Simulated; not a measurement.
## NaNiO$_{2}$ under several functionals and dispersion corrections (calculated)

Starting cell:

```cif
data_structure
_symmetry_space_group_name_H-M 'P 1'
_symmetry_Int_Tables_number 1
_cell_length_a 3.0357
_cell_length_b 3.0357
_cell_length_c 5.5559
_cell_angle_alpha 108.300
_cell_angle_beta 108.300
_cell_angle_gamma 56.539
_cell_volume 39.91
loop_
_atom_site_label
_atom_site_type_symbol
_atom_site_fract_x
_atom_site_fract_y
_atom_site_fract_z
_atom_site_occupancy
Na1 Na 0.50000 0.50000 0.50000 1
Ni1 Ni 0.00000 0.00000 0.00000 1
O1 O 0.28405 0.28405 0.79893 1
O2 O 0.71595 0.71595 0.20107 1
```

Plane waves and PAW, scalar-relativistic (no spin–orbit coupling), 10×10×4 k-mesh. Spin-polarised, started with parallel moments of up to 1.3 μB. In the setting of the table the starting cell (space group C2/m) has 3.036 × 3.036 × 5.556 Å, angles 108.3 / 108.3 / 56.5°. Each functional was followed to zero pressure with shape and atoms relaxed, then fitted over four more volumes within ±4 % of it.

Problem. Order the functionals by equilibrium volume, smallest first.
A. r2SCAN + rVV10 +U (Ni: 4.2 eV)
B. BLYP + D3(BJ) +U (Ni: 6.2 eV)
C. rPW86-PBE + rVV10 +U (Ni: 6.2 eV)
D. revPBE + D3(BJ) +U (Ni: 6.2 eV)
E. revPBE +U (Ni: 6.2 eV)

Solution. A (9.83 Å³/atom), B (10.04 Å³/atom), D (10.17 Å³/atom), C (10.50 Å³/atom), E (10.94 Å³/atom).

Problem. What are the cells and stiffnesses?

Solution. 
| functional | V0 (Å³/atom) | cell | B0 (GPa) | B′ from the pressures | gap on the mesh | largest moment in an atom's sphere (μB) | cutoff (eV) |
| --- | --- | --- | --- | --- | --- | --- | --- |
| BLYP + D3(BJ) +U (Ni: 6.2 eV) | 10.04 | 3.050 × 3.050 × 5.545 Å, angles 108.4 / 108.4 / 56.6° | 103 | 6.0 | 0.09 eV | 1.19 | 420 |
| r2SCAN + rVV10 +U (Ni: 4.2 eV) | 9.83 | 3.019 × 3.019 × 5.556 Å, angles 108.3 / 108.3 / 56.3° | 119 | – | 0.25 eV | 1.17 | 500 |
| revPBE +U (Ni: 6.2 eV) | 10.94 | 3.133 × 3.133 × 5.753 Å, angles 108.6 / 108.6 / 56.3° | 81 | 5.4 | 0.03 eV | 1.32 | 420 |
| rPW86-PBE + rVV10 +U (Ni: 6.2 eV) | 10.50 | 3.085 × 3.085 × 5.627 Å, angles 108.2 / 108.2 / 57.1° | 99 | 4.6 | zero (metallic on this mesh) | 1.31 | 420 |
| revPBE + D3(BJ) +U (Ni: 6.2 eV) | 10.17 | 3.051 × 3.051 × 5.597 Å, angles 108.2 / 108.2 / 56.6° | 95 | 6.1 | 0.03 eV | 1.23 | 420 |

The volumes span 11.2 %, from r2SCAN + rVV10 +U (Ni: 4.2 eV) to revPBE +U (Ni: 6.2 eV). The stiffness doesn't follow the volume steadily: stiffest r2SCAN + rVV10 +U (Ni: 4.2 eV) (119 GPa at 9.83 Å³/atom), softest revPBE +U (Ni: 6.2 eV) (81 GPa at 10.94 Å³/atom), yet rPW86-PBE + rVV10 +U (Ni: 6.2 eV) is stiffer than revPBE + D3(BJ) +U (Ni: 6.2 eV) in a larger cell (99 against 95 GPa). B′ is left blank where a third-order fit to these five points leaves it in doubt. The gap is open in some rows and closed in others, so the zeros may be a small gap that the functional closes. Adding D3(BJ) to revPBE pulls the cell in by 7.0 %.

Caveats: filled bands differ between k-points (BLYP + D3(BJ) +U (Ni: 6.2 eV), revPBE +U (Ni: 6.2 eV), rPW86-PBE + rVV10 +U (Ni: 6.2 eV), revPBE + D3(BJ) +U (Ni: 6.2 eV)); gaps at these levels are rough, and mostly too small; not tested for a lower state; only parallel moments were run, and the real order may differ, which changes gaps; state of the open shells carried from another run.

Points behind the fit for r2SCAN + rVV10 +U (Ni: 4.2 eV):

```tsv
V (Å³/atom)	E − Emin (meV/atom)	P (GPa)
9.443	6.30	5.37
9.639	1.49	2.51
9.836	0.00	0.03
10.033	1.42	-2.28
10.229	5.43	-4.23
```

Cost: 33 of the runs behind this (inputs of 4 atoms) took 3.8 to 78 s of wall time each (median 23 s), on 4 threads of Arm Neoverse V2. Of these: PBE+U single point (2 runs), 3.8 to 4.2 s each; PBE+U fixed-volume relaxation, 22 s; revPBE+U fixed-volume relaxation (6 runs), 15 to 36 s each. Launch command: `dft run input.yaml --threads 4 --pin off --max-ram 8192MiB --backend cpu --events-out ev --progress --plain --runs-dir out`. Each time covers all that its run computed. The hosts were shared, so the times are rough. The program was a development build.
